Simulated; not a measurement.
# Ti3Al (P-6m2): notebook, part 2 of 2

The steps go on from the part before.

## (4) Relaxation of cell and atoms, PBEsol, target pressure 5 GPa, at which the enthalpy is minimised

File input.yaml:

```yaml
crystal:
  lattice:
    - [2.9275422229, 0.0, 0.0]
    - [-1.4637711114, 2.5353259357, 0.0]
    - [0.0, 0.0, 9.226362]
  atoms:
    - { symbol: Ti, position: [0.3333333333, 0.6666666667, 0.249406] }
    - { symbol: Ti, position: [0.3333333333, 0.6666666667, 0.750594] }
    - { symbol: Ti, position: [0.6666666667, 0.3333333333, 0.0] }
    - { symbol: Al, position: [0.6666666667, 0.3333333333, 0.5] }
hamiltonian:
  xc: pbesol
  pseudopotentials: { kind: paw }
kpoints:
  mp_grid: { grid: [10, 10, 3] }
scf:
  occupations: { method: fermi_dirac, width: 0.05 }
output:
  forces: true
  stress: true
  eigenvalues: true
  write_density: true
  write_potential: true
  elf: true
  volumetric_format: npy
relax:
  f_tol: 0.01
  max_steps: 40
  cell: { stress_tol: 0.05, p_target: 5.0 }
```

Command:

```bash
dft run input.yaml --threads 2 --pin off --max-ram 5632MiB --backend cpu --events-out ev --progress --plain --runs-dir out
```

It took 18 s on 2 threads of Arm Neoverse V1, shared host; peak memory 0.34 GiB.

Results (log left out):

```
Free energy                                            : -7946.7299 eV
Relaxed volume                                         : 15.94 Å³/atom
Relaxed cell                                           : a = 2.854 Å, b = 2.854 Å, c = 9.042 Å, α = 90.00°, β = 90.00°, γ = 120.00°
Space group after relaxing (to 0.05 Å)                 : P-6m2 (No. 187)
Energy change on relaxing (the enthalpy is what falls) : +4.0 meV/atom
Ionic steps                                            : 5
Pressure after relaxing                                : 5.0 GPa
Band gap on the k mesh                                 : none (metal or under the smearing width)
```

Step by step:
| step | energy change (eV) | largest force (eV/Å) | volume (Å³) |
| --- | --- | --- | --- |
| 1 | 0.0000 | 0.0805 | 68.48 |
| 2 | 0.0046 | 0.0091 | 64.15 |
| 3 | 0.0148 | 0.0015 | 63.79 |
| 4 | 0.0153 | 0.0009 | 63.78 |
| 5 | 0.0158 | 0.0008 | 63.78 |

Final structure:
```
Ti Al
1.0
     2.85387    0.00000    0.00000
    -1.42693    2.47152    0.00000
     0.00000    0.00000    9.04230
Ti Al
3 1
Direct
  0.33333 0.66667 0.24908
  0.33333 0.66667 0.75092
  0.66667 0.33333 0.00000
  0.66667 0.33333 0.50000
```

Levels at points of the mesh, in eV from the Fermi level:
```tsv
k point	band 18	band 19	band 20	band 21	band 22	band 23
(0.00, 0.00, 0.00)	0.56	0.76	0.87	0.87	0.98	0.98
(0.00, -0.50, 0.00)	-1.36	-0.69	-0.34	0.96	1.13	1.25
```

Caveat: the plane-wave basis is chosen anew once the cell has moved, so the energies of steps on either side of that aren't comparable; the PAW data sets come from PBE, with cores solved anew for the run's functional, which leaves a small shift of forces and pressure.

## (5) Relaxation of cell and atoms, PBEsol, target pressure 10 GPa, at which the enthalpy is minimised

Changes to input.yaml since step 4:

```diff
@@ -21,6 +21,2 @@
   eigenvalues: true
-  write_density: true
-  write_potential: true
-  elf: true
-  volumetric_format: npy
 relax:
@@ -28,2 +24,2 @@
   max_steps: 40
-  cell: { stress_tol: 0.05, p_target: 5.0 }
+  cell: { stress_tol: 0.05, p_target: 10.0 }
```

Potentials or basis: built-in PAW.

Command:

```bash
dft run input.yaml --threads 2 --pin off --max-ram 5632MiB --backend cpu --events-out ev --progress --plain --runs-dir out
```

Standard output:

```text
Warning: RAYON_NUM_THREADS=2 ignored (pool sized by the plan → 2); use --threads N
Engine: dft, aarch64-unknown-linux-gnu
Pseudopotentials: kind: paw
Pseudopotential: Ti, paw, valence charge 12, recommended cutoff 420 eV (normal), Ti.paw
Pseudopotential: Al, paw, valence charge 3, recommended cutoff 420 eV (normal), Al.paw
Functional definition: PBEsol
  exchange = pbesol_x
  correlation = pbesol_c
Crystal: 4 atoms, lattice volume = 68.481 Å³
Basis set: ecut = 420 eV, 1339 PW (Γ), exchange–correlation on 40×40×128 points (8 copies of the dense FFT grid, shifted against one another)
Bands: 24, of which v1, the nominal top of the filled ones, is band 20 counted from 1 (19 counted from 0)
Symmetry: 12 space group operations
Space group: P-6m2 (ITA 187), of the structure as read, at distance tolerance 4.1e-5 Å
k-points: 28 of 300 (time reversal used)
Non-local potential: Ti, projectors of the file, l = 0: 3, l = 1: 2, l = 2: 3, l = 3: 1
Non-local potential: Al, projectors of the file, l = 0: 2, l = 1: 2, l = 2: 1
PAW form: soft (Blöchl's): semilocal exchange-correlation on the pseudo side does not see the compensation charge
PAW frozen core: Ti, regenerated for the run's functional, and the local potential with it (the file was generated under x = pbe(κ = 0.804, μ = 0.2195149727645171), c = pbe(β = 0.06672455060314922))
[... 107 lines left out ...]
  atom   1  Ti    -0.00000000     0.00000000     0.00052227
  atom   2  Ti    -0.00000000     0.00000000    -0.00052227
  atom   3  Ti     0.00000000    -0.00000000     0.00000000
  atom   4  Al    -0.00000000    -0.00000000     0.00000000
  max |Σ_I F_I| component: 6.48e-17 eV/Å
--- Stress (GPa, compression-positive) ---
        9.994985      -0.000000      -0.000000
       -0.000000       9.994985      -0.000000
       -0.000000      -0.000000      10.008789
  P = ⅓ Tr σ = 9.9996 GPa (99.996 kbar)
--- Band table (eV; the first three rows and the last of 28) ---
  k-point 0: bands = ["-42.9785", "-42.9004", "-42.8167", "-19.7267", "-19.3684", "-18.9745", "-18.9213", "-18.9213", "-18.8662", "-18.8662", "-18.8175", "-18.8175", "4.3820", "8.1014", "8.2955", "10.5847", "12.4454", "13.8830", "14.0322", "14.1846", "14.1846", "14.2945", "14.2945", "14.6398"]
  k-point 1: bands = ["-42.9785", "-42.9005", "-42.8166", "-19.7282", "-19.3653", "-18.9761", "-18.9213", "-18.9213", "-18.8663", "-18.8663", "-18.8175", "-18.8175", "4.4154", "7.4250", "9.3358", "10.3202", "12.2125", "13.8200", "14.0624", "14.1867", "14.1867", "14.2888", "14.2888", "14.6469"]
  k-point 2: bands = ["-42.9636", "-42.8889", "-42.8087", "-19.7030", "-19.3688", "-19.0126", "-18.9830", "-18.9417", "-18.8998", "-18.8822", "-18.8817", "-18.8281", "4.6282", "8.3738", "8.5711", "10.8402", "12.4946", "13.4742", "13.8440", "13.9805", "14.2068", "14.3904", "14.4628", "14.5321"]
  k-point 27: bands = ["-42.7738", "-42.7659", "-42.7526", "-19.5571", "-19.5405", "-19.4643", "-19.3438", "-19.3214", "-19.2407", "-19.2010", "-19.0620", "-19.0449", "10.1975", "11.4305", "11.7267", "11.7527", "12.0230", "12.1175", "12.4386", "12.5852", "13.1517", "13.3100", "13.5201", "15.1032"]
--- Relaxed structure (5 steps of the walk, 5 accepted, 1 SCFs on fresh bases) ---
  F+E_penalty+E_count = -7946.62734504 eV   max|allowed force component| = 5.223e-4 eV/Å   (the final SCF, on the basis selected at the relaxed cell)
  cell:  # Å, volume = 61.5682 Å³
    - [2.8178787450481533, -2.778614865953244e-11, 3.632605017962454e-18]
    - [-1.4089393725000132, 2.4403545780098073, -1.8163025089502063e-18]
    - [1.1448418621072903e-17, -1.7421083007493725e-33, 8.953265291448563]
  atoms:
    - { symbol: Ti, position: [0.3333333333333333, 0.6666666666666665, 0.2494019587598942] }
    - { symbol: Ti, position: [0.3333333333333333, 0.6666666666666665, 0.7505980412401058] }
    - { symbol: Ti, position: [0.6666666666666667, 0.3333333333333332, 4.406675292840939e-20] }
    - { symbol: Al, position: [0.6666666666666667, 0.3333333333333332, 0.5] }
```

Wall time 16 s (2 threads of Arm Neoverse V1, shared host); peak memory 0.34 GiB.

Results:

```
Free energy                                            : -7946.6273 eV
Relaxed volume                                         : 15.39 Å³/atom
Relaxed cell                                           : a = 2.818 Å, b = 2.818 Å, c = 8.953 Å, α = 90.00°, β = 90.00°, γ = 120.00°
Space group after relaxing (to 0.05 Å)                 : P-6m2 (No. 187)
Energy change on relaxing (the enthalpy is what falls) : +29.6 meV/atom
Ionic steps                                            : 6
Pressure after relaxing                                : 10.0 GPa
Band gap on the k mesh                                 : none (metal or under the smearing width)
```

Step by step:
```
step  energy change (eV)  largest force (eV/Å)  volume (Å³)
   1              0.0000                0.0805        68.48
   2              0.3083                0.1240        59.24
   3              0.0994                0.0025        61.87
   4              0.1165                0.0045        61.59
   5              0.1176                0.0003        61.57
   6              0.1184                0.0005        61.57
```

Final structure:
```xyz
4
Lattice="2.8179 0.0000 0.0000 -1.4089 2.4404 0.0000 0.0000 0.0000 8.9533" Properties=species:S:1:pos:R:3 pbc="T T T"
Ti    0.0000    1.6269    2.2330
Ti    0.0000    1.6269    6.7203
Ti    1.4089    0.8135    0.0000
Al    1.4089    0.8135    4.4766
```

Caveat: the plane-wave basis is chosen anew once the cell has moved, so the energies of steps on either side of that aren't comparable; the PAW data sets come from PBE, with cores solved anew for the run's functional, which leaves a small shift of forces and pressure.

## (6) Relaxation of cell and atoms, PBEsol, target pressure 20 GPa, at which the enthalpy is minimised

Changes to input.yaml since step 5:

```diff
@@ -24,2 +24,2 @@
   max_steps: 40
-  cell: { stress_tol: 0.05, p_target: 10.0 }
+  cell: { stress_tol: 0.05, p_target: 20.0 }
```

Potentials or basis: built-in PAW.

Command:

```bash
dft run input.yaml --threads 2 --pin off --max-ram 5632MiB --backend cpu --events-out ev --progress --plain --runs-dir out
```

Wall time 16 s (2 threads of Arm Neoverse V1, shared host); peak memory 0.34 GiB.

The run converged. Its results:

```yaml
Free_energy: -7946.2930 eV
Relaxed_volume: 14.49 Å³/atom
Relaxed_cell: a = 2.756 Å, b = 2.756 Å, c = 8.808 Å, α = 90.00°, β = 90.00°, γ = 120.00°
Space_group_after_relaxing_to_0.05_Å: P-6m2 (No. 187)
Energy_change_on_relaxing_the_enthalpy_is_what_falls: +113.2 meV/atom
Ionic_steps: 6
Pressure_after_relaxing: 20.0 GPa
Band_gap_on_the_k_mesh: none (metal or under the smearing width)
```

The path:
| step | energy change (eV) | largest force (eV/Å) | volume (Å³) |
| --- | --- | --- | --- |
| 1 | 0.0000 | 0.0805 | 68.48 |
| 2 | 0.3220 | 0.0723 | 59.11 |
| 3 | 0.4764 | 0.0281 | 57.75 |
| 4 | 0.4532 | 0.0104 | 57.93 |
| 5 | 0.4514 | 0.0001 | 57.95 |
| 6 | 0.4527 | 0.0007 | 57.95 |

Final structure:
```yaml
crystal:
  lattice:
    - [2.75617, 0.00000, 0.00000]
    - [-1.37808, 2.38691, 0.00000]
    - [0.00000, 0.00000, 8.80824]
  atoms:
    - { symbol: Ti, position: [0.33333, 0.66667, 0.24994] }
    - { symbol: Ti, position: [0.33333, 0.66667, 0.75006] }
    - { symbol: Ti, position: [0.66667, 0.33333, 0.00000] }
    - { symbol: Al, position: [0.66667, 0.33333, 0.50000] }
```

Levels at points of the mesh, in eV from the Fermi level:
```csv
k point,band 15,band 16,band 17,band 18,band 19,band 20,band 21,band 22,band 23,band 24
"(0.00, 0.00, 0.00)",-5.08,-2.83,-0.89,0.67,0.72,0.95,0.95,1.07,1.07,1.43
"(0.00, -0.50, 0.00)",-2.85,-2.43,-1.74,-1.58,-0.77,-0.25,1.08,1.34,1.44,2.12
```

Caveat: the volume moved by over 15 %; the plane-wave basis is chosen anew once the cell has moved, so the energies of steps on either side of that aren't comparable; the PAW data sets come from PBE, with cores solved anew for the run's functional, which leaves a small shift of forces and pressure.

## (7) Relaxation of cell and atoms, PBEsol, target pressure 30 GPa, at which the enthalpy is minimised

Changes to input.yaml since step 6:

```diff
@@ -21,2 +21,6 @@
   eigenvalues: true
+  write_density: true
+  write_potential: true
+  elf: true
+  volumetric_format: npy
 relax:
@@ -24,2 +28,2 @@
   max_steps: 40
-  cell: { stress_tol: 0.05, p_target: 20.0 }
+  cell: { stress_tol: 0.05, p_target: 30.0 }
```

Command:

```bash
dft run input.yaml --threads 2 --pin off --max-ram 5632MiB --backend cpu --events-out ev --progress --plain --runs-dir out
```

It took 20 s on 2 threads of Arm Neoverse V1, shared host; peak memory 0.34 GiB.

It converged, with:

| Item | Value |
| --- | --- |
| Free energy | -7945.8406 eV |
| Relaxed volume | 13.76 Å³/atom |
| Relaxed cell | a = 2.704 Å, b = 2.704 Å, c = 8.692 Å, α = 90.00°, β = 90.00°, γ = 120.00° |
| Space group after relaxing (to 0.05 Å) | P-6m2 (No. 187) |
| Energy change on relaxing (the enthalpy is what falls) | +226.3 meV/atom |
| Ionic steps | 7 |
| Pressure after relaxing | 30.0 GPa |
| Band gap on the k mesh | none (metal or under the smearing width) |

The path:
```tsv
step	energy change (eV)	largest force (eV/Å)	volume (Å³)
1	0.0000	0.0805	68.48
2	0.3315	0.0521	59.02
3	1.0753	0.0484	54.16
4	0.8944	0.0215	55.08
5	0.9013	0.0066	55.04
6	0.9031	0.0003	55.03
7	0.9051	0.0006	55.03
```

Final structure:
```yaml
crystal:
  lattice:
    - [2.70375, 0.00000, 0.00000]
    - [-1.35188, 2.34152, 0.00000]
    - [0.00000, 0.00000, 8.69223]
  atoms:
    - { symbol: Ti, position: [0.33333, 0.66667, 0.25037] }
    - { symbol: Ti, position: [0.33333, 0.66667, 0.74963] }
    - { symbol: Ti, position: [0.66667, 0.33333, 0.00000] }
    - { symbol: Al, position: [0.66667, 0.33333, 0.50000] }
```

Levels at points of the mesh, in eV from the Fermi level:
```tsv
k point	band 16	band 17	band 18	band 19	band 20	band 21	band 22	band 23
(0.00, 0.00, 0.00)	-2.96	-0.95	0.68	0.73	0.98	0.98	1.11	1.11
(0.00, -0.50, 0.00)	-2.56	-1.84	-1.73	-0.84	-0.21	1.14	1.46	1.56
```

Caveat: the volume moved by over 15 %; the plane-wave basis is chosen anew once the cell has moved, so the energies of steps on either side of that aren't comparable; the PAW data sets come from PBE, with cores solved anew for the run's functional, which leaves a small shift of forces and pressure.

## (8) The runs side by side

| cell | target pressure (GPa) | gap on the mesh (eV) | pressure (GPa) |
| --- | --- | --- | --- |
| relaxed | 0 | none | 0.0 |
| relaxed to 2 GPa | 2 | none | 2.0 |
| relaxed to 5 GPa | 5 | none | 5.0 |
| relaxed to 10 GPa | 10 | none | 10.0 |
| relaxed to 20 GPa | 20 | none | 20.0 |
| relaxed to 30 GPa | 30 | none | 30.0 |

Alike in all rows: task relaxation of cell and atoms; level PBEsol; potentials or basis built-in PAW; no spin polarisation; k mesh 10 × 10 × 3; cutoff (eV) 420; smearing fermi-dirac 0.05 eV.

Caveats: the plane-wave basis is chosen anew once the cell has moved, so the energies of steps on either side of that aren't comparable; the PAW data sets come from PBE, with cores solved anew for the run's functional, which leaves a small shift of forces and pressure; the volume moved by over 15 % (some runs).

Total energies depend on the potentials used, so only differences within one code and one set of settings carry meaning.
